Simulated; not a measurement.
## One structure, 5 elements: LiH, NaH, KH, RbH, CsH

Plane-wave DFT with scalar-relativistic PAW potentials, cutoff 500 eV, Γ-centred meshes chosen by cell and gap, Gaussian smearing with energies taken to zero width. Every cell was relaxed (cell and atoms) in a run of its own, within the symmetry of its start. Functional: r2SCAN.

All members share space group Fm-3m and the same sites; only the element on one set of sites changes (Li, Na, K, Rb, Cs). Members needn't be the stable form of their composition. Energies over the elements, where given, are against the elements' standard states in the same functional (H₂, N₂, O₂ and halogens uncorrected, Hg as a solid). The first member:

Space group Fm-3m (No. 225). a = 4.005 Å, b = 4.005 Å, c = 4.005 Å, α = 90.00°, β = 90.00°, γ = 90.00°
```json
{"atom": "Li", "site": "4a", "symmetry": "m-3m", "x": "0.0000", "y": "0.0000", "z": "0.0000"}
{"atom": "H", "site": "4b", "symmetry": "m-3m", "x": "0.5000", "y": "0.0000", "z": "0.0000"}
```

| compound | V (Å³/atom) | a (Å) | gap on mesh (eV) | energy over elements (eV/atom) |
| --- | --- | --- | --- | --- |
| LiH | 8.03 | 4.005 | 3.63 | -0.469 |
| NaH | 13.81 | 4.798 | 4.40 | -0.288 |
| RbH | 26.95 | 5.996 | 3.32 | -0.257 |
| CsH | 32.40 | 6.376 | 2.68 | -0.260 |

Question: Predict the member with K.

Answer: V (Å³/atom) 22.63, a (Å) 5.657, gap on mesh (eV) 3.88, energy over elements (eV/atom) -0.292. Interpolating linearly in period between Na and Rb would give 20.38 Å³/atom (10.0 % too small) and a gap of 3.86 eV, with -0.272 eV/atom over the elements. Over the whole series the volume grows at each step down the group; the gap has no steady trend; binding against the elements is strongest for Li.

Spin-orbit coupling is left out, which matters for the bands of heavy elements.

Run times: 11 timed runs behind this took 2.8 to 30 s of wall time each (median 6.5 s), on one thread of Arm Neoverse V1 or Arm Neoverse V2 (where recorded). Some hosts were shared, and the program was a development build.
